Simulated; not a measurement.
# Cu3Pd (Pm-3m): a series of runs

The runs below take Cu3Pd through relaxation of cell and atoms, with PBEsol.

Everything below comes from runs of the program. Logs are shortened: lines on timing, memory, paths and dates and some standing lists are left out, and cuts for length are marked.

**1. Starting point**

It takes space group Pm-3m (No. 221, cubic). Conventional cell: a = 3.690 Å, b = 3.690 Å, c = 3.690 Å, α = 90.00°, β = 90.00°, γ = 90.00°. Pd (site symmetry m-3m) is surrounded by 12 Cu at 2.61 Å. Cu (site symmetry 4/mmm) is surrounded by 4 Pd at 2.61 Å and 8 Cu at 2.61 Å.

**2. Relaxation of cell and atoms, PBEsol**

input.yaml

```yaml
crystal:
  lattice:
    - [3.69, 0.0, 0.0]
    - [0.0, 3.69, 0.0]
    - [0.0, 0.0, 3.69]
  atoms:
    - { symbol: Pd, position: [0.0, 0.0, 0.0] }
    - { symbol: Cu, position: [0.5, 0.5, 0.0] }
    - { symbol: Cu, position: [0.5, 0.0, 0.5] }
    - { symbol: Cu, position: [0.0, 0.5, 0.5] }
kpoints:
  mp_grid: { grid: [7, 7, 7] }
scf:
  occupations: { method: fermi_dirac, width: 0.05 }
hamiltonian:
  xc: pbesol
  pseudopotentials: { kind: all_electron, lapw: { basis_error: 0.002 } }
output:
  forces: true
  stress: true
relax:
  f_tol: 0.005
  max_steps: 60
  cell: {}
```

Potentials or basis: all-electron LAPW, scalar-relativistic.

Run with:

```bash
$ dft run input.yaml --threads 2 --pin off --max-ram 8192MiB --backend cpu --events-out ev --progress --plain --runs-dir out
```

Output:

```text
Warning: RAYON_NUM_THREADS=2 ignored (pool sized by the plan → 2); use --threads N
The last accepted step is kept in <dir> (removed where the run ends without a failure and the disk answers)
LAPW: plane waves up to 8.709 Å⁻¹, error target 2.0e-3 eV per atom; small_component_spin mean_spin; Cu in spheres of 1.247 Å, 19 of its electrons in bands, Dirac shells []; Pd in spheres of 1.284 Å, 28 of its electrons in bands, Dirac shells [] (how accurate: hamiltonian.pseudopotentials.lapw.basis_error, Limitations)
Engine: dft, aarch64-unknown-linux-gnu
Pseudopotentials: kind: all_electron
Pseudopotential: Pd, LAPW, valence charge 28, lapw/all_electron/scalar/gaussian/Pd, Koelling and Harmon's equation, gaussian nucleus
Pseudopotential: Cu, LAPW, valence charge 19, lapw/all_electron/scalar/gaussian/Cu, Koelling and Harmon's equation, gaussian nucleus
Functional definition: PBEsol
  exchange = pbesol_x
  correlation = pbesol_c
Crystal: 4 atoms, lattice volume = 50.243 Å³
Basis set: ecut = 288.95889380905714 eV, 587 PW (Γ), exchange–correlation at level 2
Bands: 51, of which v1, the nominal top of the filled ones, is band 43 counted from 1 (42 counted from 0)
Symmetry: 48 space group operations
Space group: Pm-3m (ITA 221), of the structure as read, at distance tolerance 3.7e-5 Å
k-points: 20 of 343
Non-local potential: Pd, projectors of the file, none
Non-local potential: Cu, projectors of the file, none
Initial density: superposition of atomic densities (chi_scale 0.1, normalization cell, long waves kept (reshape's long-wave potential 0.00 eV rms))
Initial wavefunctions: plane waves of lowest kinetic energy (no species holds an atomic orbital)
Functional: x = pbesol(κ = 0.804, μ = 0.12345679012345678), c = pbesol(β = 0.046)
iter 1 solved again at ethr=4.07e-3 eV; its pass at ethr=1.00e-1 eV (dr2=3.46e0 eV) is discarded
SCF iter   1: F=—  HF=-272238.647564 eV  |F-HF|=—  |Δ(HF+E_count)|=         —  Δρ=7.64e-2  dr2=3.46e0  ethr=4.07e-3  ⟨swp⟩=2.0  Hψ=6941  notcnv=0
preconditioner: auto → Kerker (q_TF=auto, 2.978 Å⁻¹)  [metal: Δε(μ)=0.037 eV  Ē_g=9.777 eV  σ=0.050 eV  W_gap=0.18  n_scr=26 (ndim 8)  ℏωp=34.4 eV  f_vac=0.000  D(μ)=4.16/eV (n_scr^D=56)]
iter 2 solved again at ethr=2.07e-4 eV; its pass at ethr=4.07e-3 eV (dr2=1.76e-1 eV) is discarded
SCF iter   2: F=—  HF=-272238.100659 eV  |F-HF|=—  |Δ(HF+E_count)|=   5.47e-1  Δρ=2.19e-2  dr2=1.76e-1  ethr=2.07e-4  ⟨swp⟩=2.0  Hψ=5179  notcnv=0
SCF iter   3: F=—  HF=-272234.668204 eV  |F-HF|=—  |Δ(HF+E_count)|=    3.43e0  Δρ=1.54e-2  dr2=8.79e-2  ethr=2.07e-4  ⟨swp⟩=3.0  Hψ=3479  notcnv=0
SCF iter   4: F=—  HF=-272234.591243 eV  |F-HF|=—  |Δ(HF+E_count)|=   7.70e-2  Δρ=1.42e-2  dr2=1.46e-1  ethr=1.03e-4  ⟨swp⟩=2.0  Hψ=3008  notcnv=0
SCF iter   5: F=—  HF=-272234.556530 eV  |F-HF|=—  |Δ(HF+E_count)|=   3.47e-2  Δρ=8.76e-3  dr2=5.38e-2  ethr=1.03e-4  ⟨swp⟩=2.0  Hψ=2821  notcnv=0
SCF iter   6: F=—  HF=-272234.549649 eV  |F-HF|=—  |Δ(HF+E_count)|=   6.88e-3  Δρ=3.52e-3  dr2=1.19e-2  ethr=6.33e-5  ⟨swp⟩=2.0  Hψ=2878  notcnv=0
SCF iter   7: F=—  HF=-272234.547969 eV  |F-HF|=—  |Δ(HF+E_count)|=   1.68e-3  Δρ=5.78e-4  dr2=1.53e-4  ethr=1.39e-5  ⟨swp⟩=2.0  Hψ=2921  notcnv=0
[... 39 lines left out ...]
preconditioner: auto → Resta (q_TF=auto, 2.992 Å⁻¹)  ε∞=11.5  [insulator: Δε(μ)=0.164 eV  Ē_g=10.745 eV  σ=0.050 eV  W_gap=0.65  n_scr=26 (ndim 8)  ℏωp=34.8 eV  f_vac=0.000  D(μ)=1.38/eV (n_scr^D=6)  ε∞_Penn≈11.5]
SCF iter   2: F=—  HF=-272234.568782 eV  |F-HF|=—  |Δ(HF+E_count)|=   3.20e-9  Δρ=1.16e-5  dr2=1.28e-7  ethr=1.70e-11  ⟨swp⟩=2.0  Hψ=2918  notcnv=0
SCF iter   3: F=-272234.568782 eV  HF=-272234.568782 eV  |F-HF|=1.26e-8  |Δ(HF+E_count)|=   3.00e-8  Δρ=4.46e-6  dr2=1.58e-8  ethr=1.70e-11  ⟨swp⟩=2.0  Hψ=2918  notcnv=0
SCF 4 converged in 3 iterations: F = -272234.568782 eV  dr2 = 1.58e-8
relax step   4: F+E_penalty+E_count = -272234.56878158 eV  Δ(F+E_penalty+E_count) = -4.366e-6 eV  max|allowed force component| = 5.382e-31 eV/Å  Δτ_max = 0.0000 Å  P = -0.001 GPa  Ω = 48.847 Å³  (3 SCF iters, accepted)
iter 1 solved again at ethr=1.29e-11 eV; its pass at ethr=1.00e-1 eV (dr2=1.09e-8 eV) is discarded
SCF iter   1: F=—  HF=-272234.568782 eV  |F-HF|=—  |Δ(HF+E_count)|=         —  Δρ=4.41e-6  dr2=1.47e-8  ethr=1.29e-11  ⟨swp⟩=2.2  Hψ=4910  notcnv=0  reapply=1
SCF iter   2: F=-272234.568782 eV  HF=-272234.568782 eV  |F-HF|=5.58e-8  |Δ(HF+E_count)|=   1.69e-9  Δρ=5.18e-6  dr2=2.94e-8  ethr=1.29e-11  ⟨swp⟩=2.0  Hψ=2918  notcnv=0
SCF 5 converged in 2 iterations: F = -272234.568782 eV  dr2 = 2.94e-8
relax step   5: F+E_penalty+E_count = -272234.56878172 eV  Δ(F+E_penalty+E_count) = -1.482e-7 eV  max|allowed force component| = 2.917e-31 eV/Å  Δτ_max = 0.0000 Å  P = -0.001 GPa  Ω = 48.847 Å³  stress off target by 1.02e-3 GPa  SCF on the basis re-selected at this cell (its energy is not comparable with the rows above)  (2 SCF iters)
basis re-selected at this cell: Δ(F+E_penalty+E_count) = -1.482e-7 eV, ΔP = -0.000 GPa vs the last step (what re-selecting the basis moved, after the strain that the cell walked since its last selection, with what the two solves' SCF thresholds leave and, on support functions, any second-order correction that the steps lacked; it is no measure of the basis error at this ecutwfc). This SCF's stress stands 1.02e-3 GPa from its target on what of the cell is left free (relax.cell.stress_tol is 5.00e-2 GPa) and its largest allowed force component is 2.92e-31 eV/Å (relax.f_tol is 5.00e-3 eV/Å): within both
SCF converged after 2 iterations
Free energy (F): -272234.568782 eV
Harris-Foulkes:  -272234.568782 eV  (|F-HF|=5.58e-8)
Internal energy: -272234.557341 eV  (E = F + TS)
E sigma→0 (E₀):  -272234.563061 eV
Entropy (-TS):   -0.011441 eV (-2.860 meV/atom)
Fermi energy:    18.377686 eV
--- Per-component energies (eV) ---
  E_band       = -4192.711016
  E_kinetic    = 280515.337113
  E_xc         = -9267.060632
  E_electrostatic = -543482.833822  (all electrons and nuclei)
  E_smearing   = -0.011441  (= −TS)
  E_closure    = 0.000000  (closes the sum)
  E_atoms      = -272216.727373  (free atoms, spherical and without spin; not in F)
  Σ components = -272234.568782   (vs F -272234.568782, Δ=0.00e0)
  Basis errors (estimates in eV, not in F): energy 4.7e-4 per atom: plane waves 4.4e-4 (2.4e-4 summed), levels above the bands 6.1e-96, relativity 1.8e-8, radial functions 2.3e-5, core shells 6.1e-7; eigenvalues (radial functions only) 1.1e-6; not estimated: angular momenta, meshes, grids; target (lapw.basis_error) 2.0e-3; muffin-tin radii Cu 1.235 Å, Pd 1.272 Å
--- Forces (eV/Å), atoms counted from 1 ---
  atom   1  Pd    -0.00000000    -0.00000000    -0.00000000
  atom   2  Cu     0.00000000     0.00000000    -0.00000000
  atom   3  Cu    -0.00000000    -0.00000000     0.00000000
  atom   4  Cu    -0.00000000     0.00000000     0.00000000
  max |Σ_I F_I| component: 4.11e-31 eV/Å
--- Stress (GPa, compression-positive) ---
       -0.001016       0.000000       0.000000
        0.000000      -0.001016      -0.000000
        0.000000      -0.000000      -0.001016
  P = ⅓ Tr σ = -0.0010 GPa (-0.010 kbar)
--- Relaxed structure (4 steps of the walk, 4 accepted, 1 SCFs on fresh bases) ---
  F+E_penalty+E_count = -272234.56878172 eV   max|allowed force component| = 2.917e-31 eV/Å   (the final SCF, on the basis selected at the relaxed cell)
  cell:  # Å, volume = 48.8466 Å³
    - [3.6554831647443358, 3.41050094318573e-35, 9.62964972193618e-35]
    - [6.620384183831123e-35, 3.6554831647443358, 0.0]
    - [-5.345529420184391e-51, 0.0, 3.6554831647443358]
  atoms:
    - { symbol: Pd, position: [-9.568757627938731e-35, 3.4795482283419045e-35, 1.3380724501653975e-48] }
    - { symbol: Cu, position: [0.5, 0.5, 1.739774114170831e-35] }
    - { symbol: Cu, position: [0.5, -6.95909645668386e-35, 0.5] }
    - { symbol: Cu, position: [3.044604699799136e-34, 0.5, 0.5] }
```

Wall time 31 s (2 threads of Arm Neoverse V2, shared host); peak memory 0.41 GiB.

Results:

| Item | Value |
| --- | --- |
| Free energy | -272234.5688 eV |
| Relaxed volume | 12.21 Å³/atom |
| Relaxed cell | a = 3.655 Å, b = 3.655 Å, c = 3.655 Å, α = 90.00°, β = 90.00°, γ = 90.00° |
| Space group after relaxing (to 0.05 Å) | Pm-3m (No. 221) |
| Energy gained by relaxing | 5.2 meV/atom |
| Ionic steps | 5 |
| Pressure after relaxing | 0.0 GPa |

The path:
```
step  energy change (eV)  largest force (eV/Å)  volume (Å³)
   1              0.0000                0.0000        50.24
   2             -0.0197                0.0000        49.17
   3             -0.0208                0.0000        48.83
   4             -0.0209                0.0000        48.85
   5             -0.0209                0.0000        48.85
```

Final structure:
```
Pd Cu
1.0
     3.65548    0.00000    0.00000
     0.00000    3.65548    0.00000
     0.00000    0.00000    3.65548
Pd Cu
1 3
Direct
  0.00000 0.00000 0.00000
  0.50000 0.50000 0.00000
  0.50000 0.00000 0.50000
  0.00000 0.50000 0.50000
```

**3. Relaxation of cell and atoms, PBEsol, target pressure 5 GPa, at which the enthalpy is minimised**

Changes to input.yaml since step 2:

```diff
@@ -23,2 +23,2 @@
   max_steps: 60
-  cell: {}
+  cell: { p_target: 5 }
```

Potentials or basis: all-electron LAPW, scalar-relativistic.

Run with:

```bash
$ dft run input.yaml --threads 2 --pin off --max-ram 8192MiB --backend cpu --events-out ev --progress --plain --runs-dir out
```

Run time: 34 s. Hardware: 2 threads of Arm Neoverse V2, shared host; peak memory 0.42 GiB.

It converged, with:

```
Free energy                                            : -272234.5495 eV
Relaxed volume                                         : 11.89 Å³/atom
Relaxed cell                                           : a = 3.623 Å, b = 3.623 Å, c = 3.623 Å, α = 90.00°, β = 90.00°, γ = 90.00°
Space group after relaxing (to 0.05 Å)                 : Pm-3m (No. 221)
Energy change on relaxing (the enthalpy is what falls) : -0.4 meV/atom
Ionic steps                                            : 5
Pressure after relaxing                                : 5.0 GPa
```

The path:
```tsv
step	energy change (eV)	largest force (eV/Å)	volume (Å³)
1	0.0000	0.0000	50.24
2	-0.0133	0.0000	48.04
3	0.0002	0.0000	47.52
4	-0.0016	0.0000	47.58
5	-0.0016	0.0000	47.58
```

Final structure:
```xyz
4
Lattice="3.6235 0.0000 0.0000 0.0000 3.6235 0.0000 0.0000 0.0000 3.6235" Properties=species:S:1:pos:R:3 pbc="T T T"
Pd    0.0000    0.0000    0.0000
Cu    1.8117    1.8117    0.0000
Cu    1.8117    0.0000    1.8117
Cu    0.0000    1.8117    1.8117
```
